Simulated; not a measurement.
Crystal: CuO (Tenorite).

```xyz
4
Lattice="2.3418 -1.7113 0.0000 2.3418 1.7113 0.0000 -0.8500 0.0000 5.0579" Properties=species:S:1:pos:R:3 pbc="T T T"
Cu    0.7459   -0.8557    2.5289
Cu    1.1709    0.8557    0.0000
O     1.7043    0.2793    3.7934
O     2.1293   -0.2793    1.2645
```

| Property | Result |
| --- | --- |
| Program | unnamed code |
| Task | relaxation of cell and atoms |
| Functional | PBE |
| Potentials or basis | built-in PAW |
| Cutoff | 420 eV (not typed: the program's choice for these potentials) |
| k mesh | 10 × 10 × 5 |
| Occupations | fermi-dirac, width 0.05 eV |
| Spin | no spin polarisation |

At the start: volume 10.13 Å³/atom.

Q: How do energy, volume and symmetry change on relaxing?

A: It ends after 20 steps and the volume is 11.20 Å³/atom (+10.5 %); space group P4_2/mmc (No. 131, to 0.05 Å).

The path:
| step | energy change (eV) | largest force (eV/Å) | volume (Å³) |
| --- | --- | --- | --- |
| 1 | 0.0000 | 0.2627 | 40.54 |
| 2 | -0.0532 | 0.2513 | 41.89 |
| 3 | -0.0975 | 0.0933 | 43.50 |
| 4 | -0.1132 | 0.0508 | 43.65 |
| 5 | -0.1183 | 0.0014 | 43.59 |
| 6 | -0.1183 | 0.0075 | 43.68 |
| 7 | -0.1187 | 0.0008 | 43.63 |
| 8 | -0.1666 | 0.0025 | 43.63 |
| 9 | -0.1858 | 0.0050 | 44.25 |
| 10 | -0.1922 | 0.0015 | 44.64 |
| 11 | -0.1928 | 0.0005 | 44.58 |
| 12 | -0.1927 | 0.0005 | 44.59 |
| 13 | -0.2061 | 0.0022 | 44.59 |
| 14 | -0.2096 | 0.0005 | 44.73 |
| 15 | -0.2099 | 0.0009 | 44.78 |
| 16 | -0.2121 | 0.0007 | 44.78 |
| 17 | -0.2125 | 0.0005 | 44.80 |
| 18 | -0.2126 | 0.0004 | 44.80 |
| 19 | -0.2127 | 0.0002 | 44.80 |
| 20 | -0.2127 | 0.0002 | 44.80 |

Final structure:
```
Cu O
1.0
     2.08215   -2.08328    0.16379
     2.08215    2.08328    0.16379
    -0.40202    0.00000    5.13287
Cu O
2 2
Direct
  0.50000 0.00000 0.50000
  0.00000 0.50000 0.00000
  0.50008 0.49992 0.75000
  0.49992 0.50008 0.25000
```

Caveat: the plane-wave basis is chosen anew once the cell has moved, so the energies of steps on either side of that aren't comparable; the pressure holds a Pulay correction of +0.6 GPa for the finite cutoff; the run has no spin polarisation.

Time and hardware: the PBE cell relaxation behind this (4 atoms in its input) took 97 s of wall time on 2 threads of Arm Neoverse V2, with a peak memory of 0.43 GiB. The command was `dft run input.yaml --threads 2 --pin off --max-ram 5632MiB --backend cpu --events-out ev --progress --plain --runs-dir out`. The host was shared with other jobs. The program was a development build.
